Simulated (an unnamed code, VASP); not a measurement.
## Pd: VASP and the unnamed code over several settings

```
CELL_PARAMETERS angstrom
0.00000 1.97211 1.97211
1.97211 0.00000 1.97211
1.97211 1.97211 0.00000
ATOMIC_POSITIONS crystal
Pd 0.00000 0.00000 0.00000
```

Change from the starting cell: volume scaled by 1.04.

Single points on this cell with VASP 6.6.1 and the unnamed code. Each row is one pair of runs. Alike in all rows: spin: off; k mesh: 12 × 12 × 12; smearing: fermi-dirac, width 0.05 eV; VASP's potentials, cutoff: VASP PAW PBE potentials, release 64 (Pd), 520 eV.

| level | unnamed code's potentials, cutoff | gap on the k mesh at the Fermi level (eV), VASP | gap on the k mesh at the Fermi level (eV), the unnamed code | pressure (GPa), VASP | pressure (GPa), the unnamed code |
| --- | --- | --- | --- | --- | --- |
| PBE | unnamed-code NC, 1116 eV | none | none | -0.6 | -0.4 |
| PBE | SPMS NC, 653 eV | none | none | -0.6 | 0.3 |
| PBE | unnamed-code PAW earlier set, 600 eV | none | none | -0.6 | -0.4 |
| PBE | unnamed-code PAW, 420 eV | none | none | -0.6 | -0.3 |
| PBE | JTH PAW, 1110 eV | none | none | -0.6 | -0.6 |
| PBE | PseudoDojo standard (PBE files), 1116 eV | none | none | -0.6 | -0.5 |
| PBE | PseudoDojo stringent (PBE files), 1116 eV | none | none | -0.6 | -0.5 |
| r2SCAN | unnamed-code PAW, 500 eV | none | none | -4.3 | -4.9 |

Pressure (GPa): the two programs differ by at most 0.88.

A gap of «none» marks a metal or a gap that the smearing closes.

Caveats: the PAW data sets were made with another functional, which shifts forces and pressure a little (VASP); the PAW data sets come from PBE, with cores solved anew for the run's functional, which leaves a small shift of forces and pressure (unnamed code).

Wall times: PBE single point in the unnamed code (7 runs), 0.89 to 3.2 s each on 1 to 2 threads; r2SCAN single point in the unnamed code, 2.1 s on one thread. They ran on various AMD EPYC, Arm Neoverse and Intel Xeon processors. Each time covers all that its run computed. The hosts were shared with other jobs. The unnamed code was a development build.
